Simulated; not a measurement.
Geometry optimisation: input, command and trajectory.

```yaml
crystal:
  lattice:
    - [5.1617793274, 0.0, 0.0]
    - [0.0, 1.5138491892, 5.8873031651]
    - [0.0, -1.5138491892, 5.8873031651]
  atoms:
    - { symbol: Li, position: [0.5, 0.5235211209, 0.5235211209] }
    - { symbol: Mg, position: [0.0, 0.9241140739, 0.9241140739] }
    - { symbol: Mg, position: [0.0, 0.6563524378, 0.6563524378] }
    - { symbol: Mg, position: [0.5, 0.7882509207, 0.7882509207] }
basis:
  ecutwfc: 500
kpoints:
  mp_grid: { grid: [8, 12, 12] }
hamiltonian:
  xc: r2scan
scf:
  occupations: { method: gaussian, width: 0.1 }
output:
  forces: true
  stress: true
  eigenvalues: true
relax:
  adjacent_minimum: "off"
  f_tol: 0.025
  max_steps: 70
  cell: { stress_tol: 0.12 }
```

```bash
dft run input.yaml --threads 2 --pin off --max-ram 5120MiB --backend cpu --events-out ev --progress --plain --runs-dir out
```

All numbers below come from an electronic-structure code, DFT r2SCAN, scalar-relativistic, plane waves, PAW.

Of 3 frames 3 are shown, positions in Å and forces in eV/Å; the SCF threshold varies from step to step. Steps run on the plane waves of an earlier cell, with a Pulay correction in the pressure. The basis is chosen afresh for the last frame, the zero of the energies, and can be on the way; energy and pressure step there, also at an unchanged geometry.

```xyz
4
Lattice="5.1618 0.0000 0.0000 0.0000 1.5138 5.8873 0.0000 -1.5138 5.8873" Properties=species:S:1:pos:R:3:forces:R:3 pbc="T T T" step=1 free_energy_over_end_meV_per_atom=0.22 pressure_GPa=0.07
Li    2.5809    0.0000    6.1643    0.0000    0.0000   -0.0120
Mg    0.0000    0.0000   10.8811    0.0000    0.0000    0.0140
Mg    0.0000    0.0000    7.7283    0.0000    0.0000   -0.0070
Mg    2.5809    0.0000    9.2813    0.0000    0.0000    0.0050
4
Lattice="5.1614 0.0000 0.0000 0.0000 1.5218 5.8714 0.0000 -1.5218 5.8714" Properties=species:S:1:pos:R:3:forces:R:3 pbc="T T T" step=2 free_energy_over_end_meV_per_atom=0.01 pressure_GPa=0.04
Li    2.5807    0.0000    6.1369    0.0000    0.0000    0.0090
Mg    0.0000    0.0000   10.8593    0.0000    0.0000   -0.0060
Mg    0.0000    0.0000    7.7081    0.0000    0.0000    0.0030
Mg    2.5807    0.0000    9.2586    0.0000    0.0000   -0.0060
4
Lattice="5.1614 0.0000 0.0000 0.0000 1.5218 5.8714 0.0000 -1.5218 5.8714" Properties=species:S:1:pos:R:3:forces:R:3 pbc="T T T" step=3 free_energy_over_end_meV_per_atom=0.00 pressure_GPa=0.04
Li    2.5807    0.0000    6.1369    0.0000    0.0000    0.0090
Mg    0.0000    0.0000   10.8593    0.0000    0.0000   -0.0060
Mg    0.0000    0.0000    7.7081    0.0000    0.0000    0.0030
Mg    2.5807    0.0000    9.2586    0.0000    0.0000   -0.0060
```

Time: 3.9 min on 2 threads of Arm Neoverse N1, on a shared host, peak memory 0.88 GiB.